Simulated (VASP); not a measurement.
# AlPt (P2_13) in VASP: further runs, part 2 of 2

VASP 6.6.1. The steps go on from the part before.

## 4. Band structure, PBE

POSCAR

```
AlPt
1.0
    4.8789320700      0.0000000000      0.0000000000
    0.0000000000      4.8789320700      0.0000000000
    0.0000000000      0.0000000000      4.8789320700
Pt Al
4 4
Direct
    0.8449369400      0.6550630600      0.3449369400
    0.6550630600      0.3449369400      0.8449369400
    0.3449369400      0.8449369400      0.6550630600
    0.1550630600      0.1550630600      0.1550630600
    0.1559679000      0.3440321000      0.6559679000
    0.3440321000      0.6559679000      0.1559679000
    0.6559679000      0.1559679000      0.3440321000
    0.8440321000      0.8440321000      0.8440321000
```

INCAR.step1

```
SYSTEM = AlPt
PREC = Accurate
ENCUT = 600
EDIFF = 1E-7
ISMEAR = -1
SIGMA = 0.05
LREAL = .False.
LASPH = .True.
NELM = 100
ALGO = Fast
ISIF = 2
LWAVE = .False.
LCHARG = .True.
LMAXMIX = 4
GGA = PE
```

KPOINTS.step1

```
regular mesh
0
Gamma
  5 5 5
  0 0 0
```

INCAR.step2

```
SYSTEM = AlPt
PREC = Accurate
ENCUT = 600
EDIFF = 1E-7
ISMEAR = 0
SIGMA = 0.05
LREAL = .False.
LASPH = .True.
NELM = 100
ALGO = Fast
ISIF = 2
LWAVE = .False.
LCHARG = .False.
LMAXMIX = 4
GGA = PE
ICHARG = 11
```

KPOINTS.step2

```
path GXMGRX,MR
10
line-mode
reciprocal
 0.0000000000  0.0000000000  0.0000000000  G
 0.0000000000  0.5000000000  0.0000000000  X

 0.0000000000  0.5000000000  0.0000000000  X
 0.5000000000  0.5000000000  0.0000000000  M

 0.5000000000  0.5000000000  0.0000000000  M
 0.0000000000  0.0000000000  0.0000000000  G

 0.0000000000  0.0000000000  0.0000000000  G
 0.5000000000  0.5000000000  0.5000000000  R

 0.5000000000  0.5000000000  0.5000000000  R
 0.0000000000  0.5000000000  0.0000000000  X

 0.5000000000  0.5000000000  0.0000000000  M
 0.5000000000  0.5000000000  0.5000000000  R
```

Potentials or basis: VASP PAW PBE potentials, release 54 (Pt, Al).

Command:

```sh
> cat potpaw_PBE.54/Pt/POTCAR potpaw_PBE.54/Al/POTCAR > POTCAR
> cp INCAR.step1 INCAR
> cp KPOINTS.step1 KPOINTS
> mpirun -np 1 vasp_std > vasp.out
> cp INCAR.step2 INCAR
> cp KPOINTS.step2 KPOINTS
> mpirun -np 1 vasp_std > vasp.out
```

OUTCAR:

```text
SYSTEM = AlPt
   PREC = Accurate
   ENCUT = 600
   EDIFF = 1E-7
   ISMEAR = 0
   LREAL = .False.
   LASPH = .True.
   NELM = 100
   ISIF = 2
   GGA = PE
   ICHARG = 11

 ion  position               nearest neighbor table
   1  0.845  0.655  0.345-   6 2.60   7 2.60   8 2.60   7 2.61   8 2.61   6 2.61   5 2.63   2 3.02
                             2 3.02   3 3.02   4 3.02   3 3.02   4 3.02
   2  0.655  0.345  0.845-   5 2.60   7 2.60   8 2.60   5 2.61   7 2.61   8 2.61   6 2.63   1 3.02
                             1 3.02   3 3.02   3 3.02   4 3.02   4 3.02
   3  0.345  0.845  0.655-   5 2.60   6 2.60   8 2.60   6 2.61   5 2.61   8 2.61   7 2.63   1 3.02
                             4 3.02   2 3.02   2 3.02   1 3.02   4 3.02
   4  0.155  0.155  0.155-   5 2.60   6 2.60   7 2.60   7 2.61   6 2.61   5 2.61   8 2.63   2 3.02
                             3 3.02   1 3.02   3 3.02   1 3.02   2 3.02
   5  0.156  0.344  0.656-   2 2.60   3 2.60   4 2.60   3 2.61   4 2.61   2 2.61   1 2.63   8 3.02
                             6 3.02   6 3.02   8 3.02   7 3.02   7 3.02
   6  0.344  0.656  0.156-   1 2.60   3 2.60   4 2.60   1 2.61   3 2.61   4 2.61   2 2.63   8 3.02
                             5 3.02   5 3.02   7 3.02   7 3.02   8 3.02
   7  0.656  0.156  0.344-   1 2.60   2 2.60   4 2.60   2 2.61   1 2.61   4 2.61   3 2.63   8 3.02
                             8 3.02   5 3.02   6 3.02   6 3.02   5 3.02
   8  0.844  0.844  0.844-   1 2.60   2 2.60   3 2.60   3 2.61   2 2.61   1 2.61   4 2.63   5 3.02
[... 1013 lines left out ...]

 [... further k-points ...]

------------------------ aborting loop because EDIFF is reached ----------------------------------------

  FORCE on cell =-STRESS in cart. coord.  units (eV):
  Direction    XX          YY          ZZ          XY          YZ          ZX
  --------------------------------------------------------------------------------------
  -------------------------------------------------------------------------------------
  Total        6.3970013      6.3970013      6.3970013     -0.0000000     -0.0000000     -0.0000000
  in kB       88.2495919     88.2495919     88.2495919     -0.0000000     -0.0000000     -0.0000000
  external PRESSURE =      88.2495919 kB  Pullay stress =       0.0000000 kB

 VOLUME and BASIS-vectors are now :
 -----------------------------------------------------------------------------
  energy-cutoff  :      600.00
  volume of cell :      116.14
      direct lattice vectors                 reciprocal lattice vectors
     4.878932070  0.000000000  0.000000000     0.204962886  0.000000000  0.000000000
     0.000000000  4.878932070  0.000000000     0.000000000  0.204962886  0.000000000
     0.000000000  0.000000000  4.878932070     0.000000000  0.000000000  0.204962886

 POSITION                                       TOTAL-FORCE (eV/Angst)
 -----------------------------------------------------------------------------------
      4.12239      3.19601      1.68292        -0.067219      0.067219     -0.067219
      3.19601      1.68292      4.12239         0.067219     -0.067219     -0.067219
      1.68292      4.12239      3.19601        -0.067219     -0.067219      0.067219
      0.75654      0.75654      0.75654         0.067219      0.067219      0.067219
      0.76096      1.67851      3.20042        -0.025026      0.025026     -0.025026
      1.67851      3.20042      0.76096         0.025026     -0.025026     -0.025026
      3.20042      0.76096      1.67851        -0.025026     -0.025026      0.025026
      4.11798      4.11798      4.11798         0.025026      0.025026      0.025026
 -----------------------------------------------------------------------------------
    total drift:                               -0.000000     -0.000000      0.000000

  FREE ENERGIE OF THE ION-ELECTRON SYSTEM (eV)
  ---------------------------------------------------
  free  energy   TOTEN  =       -47.7786785496 eV

  energy  without entropy=      -47.7756795920  energy(sigma->0) =      -47.77717907
```

Run time: 3.5 min. Hardware: 1 thread of Intel Xeon Platinum 8488C (Sapphire Rapids), shared host; peak memory 0.36 GiB.

Results:

| Item | Value |
| --- | --- |
| Band gap along the path | none (metal or under the smearing width) |

Levels at the corners of the path, in eV from the Fermi level:
```csv
point,band 23,band 24,band 25,band 26,band 27,band 28,band 29,band 30
Γ,-1.77,-1.77,-0.26,-0.26,-0.26,4.15,4.15,4.16
X,-1.54,-1.54,-0.71,-0.71,1.20,1.20,2.67,2.67
X,-1.54,-1.54,-0.71,-0.71,1.20,1.20,2.67,2.67
M,-2.22,-2.22,0.33,0.33,1.26,1.26,2.76,2.77
M,-2.22,-2.22,0.33,0.33,1.26,1.26,2.76,2.77
Γ,-1.77,-1.77,-0.26,-0.26,-0.26,4.15,4.15,4.24
Γ,-1.77,-1.77,-0.26,-0.26,-0.26,4.15,4.15,4.16
R,-2.52,-2.52,-0.84,-0.84,-0.84,-0.84,6.48,6.48
R,-2.52,-2.52,-0.84,-0.84,-0.84,-0.84,6.48,6.48
X,-1.54,-1.54,-0.71,-0.71,1.20,1.20,2.67,2.67
M,-2.22,-2.22,0.33,0.33,1.26,1.26,2.76,2.77
R,-2.52,-2.52,-0.84,-0.84,-0.84,-0.84,6.48,6.48
```

Caveat: the log is that of the step along the path at fixed density, whose energy, stress, charges and moments have no meaning; spin-orbit coupling is left out, which moves the levels of the heavy elements.
